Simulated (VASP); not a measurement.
The system is TiPbO3.

```
Pb Ti O
1.0
     3.68454    0.00000    0.00000
     0.00000    3.68454    0.00000
     0.00000    0.00000    3.68454
Pb Ti O
1 1 3
Direct
  0.00000 0.00000 0.00000
  0.50000 0.50000 0.50000
  0.00000 0.50000 0.50000
  0.50000 0.00000 0.50000
  0.50000 0.50000 0.00000
```

Measurements of this composition are mostly on another form, of space group No. 99.

The cell isn't the ideal one: volume scaled by 0.8.

- Program: VASP 6.6.1
- Task: relaxation of cell and atoms
- Functional: revPBE
- Potentials or basis: VASP PAW PBE potentials, release 54 (Pb, Ti, O)
- Cutoff: 580 eV
- k mesh: 7 × 7 × 7
- Occupations: gaussian, width 0.1 eV
- Spin: collinear spin, ferromagnetic start
- Starting moments: [0.0, 1.0, 0.0, 0.0, 0.0] μB
- Fixed moment: 1 μB

At the start: pressure 70.5 GPa; volume 10.00 Å³/atom.

Q: Where does the relaxation end?

A: Over 6 steps the energy falls by 517.5 meV/atom and the volume is 12.96 Å³/atom (+29.5 %); space group Pm-3m (No. 221, to 0.05 Å); moment 1.00 μB per cell.

Step by step:
```
step  energy change (eV)  largest force (eV/Å)  pressure (GPa)  volume (Å³)
   1              0.0000                0.0000           70.47        50.02
   2             -0.7577                0.0000           55.43        51.94
   3             -2.2405                0.0000           19.17        58.57
   4             -2.5664                0.0000            3.90        63.23
   5             -2.5868                0.0000            0.45        64.61
   6             -2.5873                0.0000            0.01        64.80
```

Final structure:
```yaml
crystal:
  lattice:
    - [4.01661, 0.00000, 0.00000]
    - [0.00000, 4.01661, 0.00000]
    - [0.00000, 0.00000, 4.01661]
  atoms:
    - { symbol: Pb, position: [0.00000, 0.00000, 0.00000] }
    - { symbol: Ti, position: [0.50000, 0.50000, 0.50000] }
    - { symbol: O, position: [0.00000, 0.50000, 0.50000] }
    - { symbol: O, position: [0.50000, 0.00000, 0.50000] }
    - { symbol: O, position: [0.50000, 0.50000, 0.00000] }
```

Caveat: the PAW data sets were made with another functional, which shifts forces and pressure a little; the total moment is fixed, so each spin has its own Fermi level.

Time and hardware: the revPBE cell relaxation behind this (5 atoms in its input) needed 2.8 min of wall time on one MPI rank of AMD EPYC 9R45 (Zen 5). The host was shared, so the time is rough.
